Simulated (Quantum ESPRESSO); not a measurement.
# TiClO under changes of volume

One of the cells (17.144 Å³/atom); the others are scaled copies at fixed shape and fractional positions:

```xyz
6
Lattice="3.3800 0.0000 0.0000 0.0000 3.7900 0.0000 0.0000 0.0000 8.0300" Properties=species:S:1:pos:R:3 pbc="T T T"
Ti    1.6900    0.0000    7.0503
Ti    0.0000    1.8950    0.9797
Cl    0.0000    0.0000    5.4604
Cl    1.6900    1.8950    2.5696
O     0.0000    0.0000    0.5220
O     1.6900    1.8950    7.5080
```

```yaml
Program: Quantum ESPRESSO 7.5
Functional: r2SCAN
Potentials_or_basis: SG15 PBE 1.2
Cutoff: 1197 eV
Density_cutoff: 4789 eV
k_mesh: 6 × 5 × 3
Occupations: fermi-dirac, width 0.05 eV
Spin: no spin polarisation
```

```csv
volume (Å³/atom),energy over the lowest point (meV/atom),pressure (GPa),largest force (eV/Å)
16.116,23.69,8.0,2.194
16.459,9.91,5.0,1.885
16.801,?,?,?
17.144,0.00,-0.1,1.766
17.487,2.72,-2.3,1.755
17.830,9.89,-4.3,1.742
```

Q: What does the run at 16.801 Å³/atom give?

A: Energy over the lowest point 2.21 meV/atom; pressure 2.3 GPa; largest force 1.776 eV/Å.

Worked out: A Birch-Murnaghan fit of order 3 (a polynomial in V^(-2/3)) to the other rows has its minimum at 17.12 Å³/atom with B0 = V·E''(V) = 116 GPa and B' = 4.2 at fixed shape and positions, which overstates the stiffness. It gives 2.23 meV/atom at 16.801 Å³/atom, against the run's 2.21, and -dE/dV = 2.3 GPa, against 2.3.

Energies are extrapolated to zero smearing.

Caveats: the potentials were made for another functional, which shifts forces and pressure; this potential file gives levels or pressures that part from those of other sets; the cell's inner coordinates are idealised or old, which leaves forces on the atoms.

Run times: 6 timed runs behind this (r2SCAN single point; inputs of 6 atoms) needed 8.5 to 9.2 min of wall time each (median 9 min), on 2 MPI ranks of Arm Neoverse V1. Launch command: `OMP_NUM_THREADS=1 mpirun -n 2 pw.x -nk 2 -in pw.in > pw.out`. The hosts were shared, so the times are rough.
